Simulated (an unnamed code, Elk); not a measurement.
Files that Elk wrote for MoF3, in atomic units. The calculation used DFT, PBE, all-electron APW+lo, Dirac cores, scalar-relativistic bands (Elk 11.2.3 with local patches).

```
CELL_PARAMETERS angstrom
3.89850 0.00000 0.00000
0.00000 3.89850 0.00000
0.00000 0.00000 3.89850
ATOMIC_POSITIONS crystal
Mo 0.00000 0.00000 0.00000
F 0.50000 0.00000 0.00000
F 0.00000 0.50000 0.00000
F 0.00000 0.00000 0.50000
```

The cell comes from COD entry 2311072, which wasn't checked; take it as a given geometry.

The runs use a Γ-centred 8×8×8 k mesh, Fermi–Dirac smearing of 0.0816 eV, R·Kmax = 8 on the mean sphere radius, lmax = 10, no spin polarisation; the unnamed code's LAPW agrees with Elk's plain run of this crystal in finding no gap (where the two part, Elk's levels and gaps are left out).

Spin polarisation is left out, and whether a magnetic state lies lower isn't shown here.

EVALCORE.OUT

```
Species :    1 (Mo), atom :    1
 n =  1, l =  0, k =  1 :   -727.8176516    
 n =  2, l =  0, k =  1 :   -102.5154336    
 n =  2, l =  1, k =  1 :   -94.28159794    
 n =  2, l =  1, k =  2 :   -90.36559332    
 n =  3, l =  0, k =  1 :   -17.19941843    
 n =  3, l =  1, k =  1 :   -14.06686113    
 n =  3, l =  1, k =  2 :   -13.42210426    
 n =  3, l =  2, k =  2 :   -7.886708672    
 n =  3, l =  2, k =  3 :   -7.764632513    
Species :    2 (F), atom :    1
 n =  1, l =  0, k =  1 :   -23.95206550    
Species :    2 (F), atom :    2
 n =  1, l =  0, k =  1 :   -23.95206550    
Species :    2 (F), atom :    3
 n =  1, l =  0, k =  1 :   -23.95206550
```

EFG.OUT

```
(electric field gradient tensor is in Cartesian coordinates)
Species :    1 (Mo), atom :    1
 EFG tensor :
  0.1930275738E-15  0.8991983206E-16 -0.1454744507E-15
  0.8991983206E-16 -0.3975752540E-15 -0.3831369272E-17
 -0.1454744507E-15 -0.3831369272E-17  0.2045476802E-15
 trace :  -0.1010728035E-29
 eigenvalues :
 -0.4114961166E-15  0.6135615729E-16  0.3501399593E-15
Species :    2 (F), atom :    1
 EFG tensor :
  -1.116505049      0.5268421652E-16 -0.1089422661E-16
  0.5268421652E-16  0.5582525247      0.5062954188E-16
 -0.1089422661E-16  0.5062954188E-16  0.5582525247    
 trace :   0.1110223025E-15
 eigenvalues :
  -1.116505049      0.5582525247      0.5582525247    
Species :    2 (F), atom :    2
 EFG tensor :
  0.5582525247      0.2284504851E-15 -0.2650513175E-16
  0.2284504851E-15  -1.116505049     -0.7494611169E-16
 -0.2650513175E-16 -0.7494611169E-16  0.5582525247    
 trace :   0.7882583475E-14
 eigenvalues :
  -1.116505049      0.5582525247      0.5582525247    
Species :    2 (F), atom :    3
 EFG tensor :
  0.5582525247      0.7629122065E-17  0.8623910476E-18
  0.7629122065E-17  0.5582525247      0.2381889056E-15
  0.8623910476E-18  0.2381889056E-15  -1.116505049    
 trace :   0.3774758284E-14
 eigenvalues :
  -1.116505049      0.5582525247      0.5582525247
```

LINENGY.OUT

```
Species : 1 (Mo), atom : 1
 APW functions :
  l = 0, energy derivative = 0 :   0.1500000000    
  l = 1, energy derivative = 0 :   0.1500000000    
  l = 2, energy derivative = 0 :   0.1500000000    
  l = 3, energy derivative = 0 :   0.1500000000    
  l = 4, energy derivative = 0 :   0.1500000000    
  l = 5, energy derivative = 0 :   0.1500000000    
  l = 6, energy derivative = 0 :   0.1500000000    
  l = 7, energy derivative = 0 :   0.1500000000    
  l = 8, energy derivative = 0 :   0.1500000000    
  l = 9, energy derivative = 0 :   0.1500000000    
  l = 10, energy derivative = 0 :   0.1500000000    
 local-orbital functions :
  l.o. = 1, l = 0, energy derivative = 0 :   0.1500000000    
  l.o. = 1, l = 0, energy derivative = 1 :   0.1500000000    
  l.o. = 2, l = 1, energy derivative = 0 :   0.1500000000    
  l.o. = 2, l = 1, energy derivative = 1 :   0.1500000000    
  l.o. = 3, l = 2, energy derivative = 0 :   0.1500000000    
  l.o. = 3, l = 2, energy derivative = 1 :   0.1500000000    
  l.o. = 4, l = 0, energy derivative = 0 :   0.1500000000    
  l.o. = 4, l = 0, energy derivative = 0 :   -2.035769786    
  l.o. = 5, l = 1, energy derivative = 0 :   0.1500000000    
  l.o. = 5, l = 1, energy derivative = 0 :   -1.026579512    
  l.o. = 6, l = 2, energy derivative = 0 :   0.1500000000    
  l.o. = 6, l = 2, energy derivative = 0 :   0.5733919023    
Species : 2 (F), atom : 1
 APW functions :
  l = 0, energy derivative = 0 :   0.1500000000    
  l = 1, energy derivative = 0 :   0.1500000000    
  l = 2, energy derivative = 0 :   0.1500000000    
  l = 3, energy derivative = 0 :   0.1500000000    
  l = 4, energy derivative = 0 :   0.1500000000    
  l = 5, energy derivative = 0 :   0.1500000000    
  l = 6, energy derivative = 0 :   0.1500000000    
  l = 7, energy derivative = 0 :   0.1500000000    
  l = 8, energy derivative = 0 :   0.1500000000    
  l = 9, energy derivative = 0 :   0.1500000000    
  l = 10, energy derivative = 0 :   0.1500000000    
 local-orbital functions :
  l.o. = 1, l = 0, energy derivative = 0 :   0.1500000000    
  l.o. = 1, l = 0, energy derivative = 1 :   0.1500000000    
  l.o. = 2, l = 1, energy derivative = 0 :   0.1500000000    
  l.o. = 2, l = 1, energy derivative = 1 :   0.1500000000    
  l.o. = 3, l = 0, energy derivative = 0 :   0.1500000000    
  l.o. = 3, l = 0, energy derivative = 0 :  -0.5231576633    
  l.o. = 4, l = 1, energy derivative = 0 :   0.1500000000    
  l.o. = 4, l = 1, energy derivative = 0 :   0.2016233898    
  l.o. = 5, l = 1, energy derivative = 0 :   0.1500000000    
  l.o. = 5, l = 1, energy derivative = 1 :   0.1500000000    
  l.o. = 5, l = 1, energy derivative = 2 :   0.1500000000    
Species : 2 (F), atom : 2
 APW functions :
  l = 0, energy derivative = 0 :   0.1500000000    
  l = 1, energy derivative = 0 :   0.1500000000    
  l = 2, energy derivative = 0 :   0.1500000000    
  l = 3, energy derivative = 0 :   0.1500000000    
  l = 4, energy derivative = 0 :   0.1500000000    
  l = 5, energy derivative = 0 :   0.1500000000    
  l = 6, energy derivative = 0 :   0.1500000000    
  l = 7, energy derivative = 0 :   0.1500000000    
  l = 8, energy derivative = 0 :   0.1500000000    
  l = 9, energy derivative = 0 :   0.1500000000    
  l = 10, energy derivative = 0 :   0.1500000000    
 local-orbital functions :
  l.o. = 1, l = 0, energy derivative = 0 :   0.1500000000    
  l.o. = 1, l = 0, energy derivative = 1 :   0.1500000000    
  l.o. = 2, l = 1, energy derivative = 0 :   0.1500000000    
  l.o. = 2, l = 1, energy derivative = 1 :   0.1500000000    
  l.o. = 3, l = 0, energy derivative = 0 :   0.1500000000    
  l.o. = 3, l = 0, energy derivative = 0 :  -0.5231576633    
  l.o. = 4, l = 1, energy derivative = 0 :   0.1500000000    
  l.o. = 4, l = 1, energy derivative = 0 :   0.2016233898    
  l.o. = 5, l = 1, energy derivative = 0 :   0.1500000000    
  l.o. = 5, l = 1, energy derivative = 1 :   0.1500000000    
  l.o. = 5, l = 1, energy derivative = 2 :   0.1500000000    
Species : 2 (F), atom : 3
 APW functions :
  l = 0, energy derivative = 0 :   0.1500000000    
  l = 1, energy derivative = 0 :   0.1500000000    
  l = 2, energy derivative = 0 :   0.1500000000    
  l = 3, energy derivative = 0 :   0.1500000000    
  l = 4, energy derivative = 0 :   0.1500000000    
  l = 5, energy derivative = 0 :   0.1500000000    
  l = 6, energy derivative = 0 :   0.1500000000    
  l = 7, energy derivative = 0 :   0.1500000000    
  l = 8, energy derivative = 0 :   0.1500000000    
  l = 9, energy derivative = 0 :   0.1500000000    
  l = 10, energy derivative = 0 :   0.1500000000    
 local-orbital functions :
  l.o. = 1, l = 0, energy derivative = 0 :   0.1500000000    
  l.o. = 1, l = 0, energy derivative = 1 :   0.1500000000    
  l.o. = 2, l = 1, energy derivative = 0 :   0.1500000000    
  l.o. = 2, l = 1, energy derivative = 1 :   0.1500000000    
  l.o. = 3, l = 0, energy derivative = 0 :   0.1500000000    
  l.o. = 3, l = 0, energy derivative = 0 :  -0.5231576633    
  l.o. = 4, l = 1, energy derivative = 0 :   0.1500000000    
  l.o. = 4, l = 1, energy derivative = 0 :   0.2016233898    
  l.o. = 5, l = 1, energy derivative = 0 :   0.1500000000    
  l.o. = 5, l = 1, energy derivative = 1 :   0.1500000000    
  l.o. = 5, l = 1, energy derivative = 2 :   0.1500000000
```

Question: The reference level, the Fermi level, lies at 0.23150 Ha. How far below it, in eV, is the 2s level of the first atom?

Answer: 2795.9 eV.

Wall-clock with 4 atoms in the input: unnamed code, 59 s, on one thread (processor not recorded). The unnamed code was a development build.
